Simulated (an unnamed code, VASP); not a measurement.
This is a calculation of HfB2 for VASP 6.6.1.

run.py

```python
from ase.calculators.vasp import Vasp
from ase.dft.bandgap import bandgap
from ase.io import read

atoms = read('HfB2.cif')
calc = Vasp(
    directory='calc',
    xc='pbe',
    pp='PBE',
    setups='minimal',
    prec='Accurate',
    encut=500,
    ediff=1e-06,
    ismear=0,
    sigma=0.05,
    lreal=False,
    lasph=True,
    nelm=60,
    algo='Fast',
    isif=2,
    lwave=False,
    lcharg=False,
    kpts=[10, 10, 8],
    gamma=True,
    nbands=12,
)
atoms.calc = calc

print('energy (eV):', atoms.get_potential_energy())
print('free energy (eV):', atoms.get_potential_energy(force_consistent=True))
print('forces (eV/A):')
print(atoms.get_forces())
print('stress (eV/A^3, Voigt):', atoms.get_stress())
print('Fermi level (eV):', calc.get_fermi_level())
gap, top, bottom = bandgap(calc)
print('band gap (eV):', gap, 'from (spin, k, band)', top, 'to', bottom)
```

Contents of HfB2.cif:

```cif
data_HfB2
_cell_length_a 3.14000000
_cell_length_b 3.14000000
_cell_length_c 3.48000000
_cell_angle_alpha 90.00000000
_cell_angle_beta 90.00000000
_cell_angle_gamma 120.00000000
_space_group_name_H-M_alt 'P1'
_space_group_name_Hall 'P 1'
_space_group_IT_number 1
loop_
_space_group_symop_operation_xyz
'x,y,z'
loop_
_atom_site_label
_atom_site_type_symbol
_atom_site_symmetry_multiplicity
_atom_site_Wyckoff_symbol
_atom_site_fract_x
_atom_site_fract_y
_atom_site_fract_z
_atom_site_occupancy
Hf1 Hf 1 a 0.0000000000 0.0000000000 0.0000000000 1
B1 B 1 a 0.6666666667 0.3333333333 0.5000000000 1
B2 B 1 a 0.3333333333 0.6666666667 0.5000000000 1
```

Potentials or basis: VASP PAW PBE potentials, release 64 (Hf, B).

Command:

```sh
$ python run.py
```

Translate it to the unnamed code. Potentials there: unnamed-code PAW.

As run (the cutoff follows the program's own potentials):

File input.yaml:

```yaml
crystal:
  lattice:
    - [3.14, 0.0, 0.0]
    - [-1.57, 2.7193197679, 0.0]
    - [0.0, 0.0, 3.48]
  atoms:
    - { symbol: Hf, position: [0.0, 0.0, 0.0] }
    - { symbol: B, position: [0.6666666667, 0.3333333333, 0.5] }
    - { symbol: B, position: [0.3333333333, 0.6666666667, 0.5] }
hamiltonian:
  xc: pbe
  pseudopotentials: { kind: paw }
kpoints:
  mp_grid: { grid: [10, 10, 8] }
scf:
  occupations: { method: gaussian, width: 0.05 }
output:
  forces: true
  stress: true
  eigenvalues: true
```

Potentials or basis: unnamed-code PAW.

Run with:

```sh
$ dft run input.yaml --threads 2 --pin off --max-ram 5632MiB --backend cpu --events-out ev --progress --plain --runs-dir out
```

Both were run:

|  | VASP | unnamed code | unnamed code less VASP |
| --- | --- | --- | --- |
| gap on the k mesh at the Fermi level (eV) | none | none | - |
| pressure (GPa) | 1.1 | 1.4 | +0.27 |
| largest component of the traceless stress (GPa) | 0.86 | 0.38 | -0.481 |

A gap of «none» marks a metal or a gap that the smearing closes. The two sets of potentials don't hold the same shells in valence.

Spin-orbit coupling is left out, which matters for the levels of Hf.

Cost of the runs:

- unnamed code: 0.63 s of wall time on 2 threads of an Intel Xeon 6975P-C (Granite Rapids), started by `dft run input.yaml --threads 2 --pin off --max-ram 5632MiB --backend cpu --events-out ev --progress --plain --runs-dir out`.

Each run was timed once on a host shared with other jobs, which can slow it. A run may also have computed things that aren't shown. The unnamed code was a development build.
